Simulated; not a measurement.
The system is Ni3Pt.

```xyz
4
Lattice="3.6246 0.0000 0.0000 0.0000 3.6246 0.0000 0.0000 0.0000 3.6246" Properties=species:S:1:pos:R:3 pbc="T T T"
Pt    0.0000    0.0000    0.0000
Ni    1.8123    1.8123    0.0000
Ni    0.0000    1.8123    1.8123
Ni    1.8123    0.0000    1.8123
```

The cell comes from a database or a generator and needn't be the stable form of this composition.

Base run:

| Property | Result |
| --- | --- |
| Program | unnamed code |
| Functional | PBEsol |
| Potentials or basis | all-electron LAPW, scalar-relativistic |
| Cutoff | 285 eV |
| Density cutoff | 1138 eV |
| Basis error allowed | 0.002 eV/atom |
| k mesh | 7 × 7 × 7 |
| Occupations | fermi-dirac, width 0.05 eV |
| Spin | collinear spin, ferromagnetic start |
| Starting moments | [0.0, 1.0, 1.0, 1.0] μB |

Its results: pressure -5.0 GPa; net moment 2.08 μB per cell; site moments Pt +0.29; Ni +0.62 μB.

The run is repeated on the same cell with these changes: functional from PBEsol to LDA. What comes out?

Pressure -12.1 GPa; net moment 1.99 μB per cell; site moments Pt +0.28; Ni +0.59 μB.

LDA binds more tightly than PBEsol, so the same cell stands under less pressure.

Not every run made on this cell is shown here.

Wall-clock times with 4 atoms in the input: LDA band structure, 21 s; PBEsol band structure, 21 s. They ran on 4 threads of Arm Neoverse V2. Each time covers all that its run computed. The hosts were shared, so the times are rough. The program was a development build.
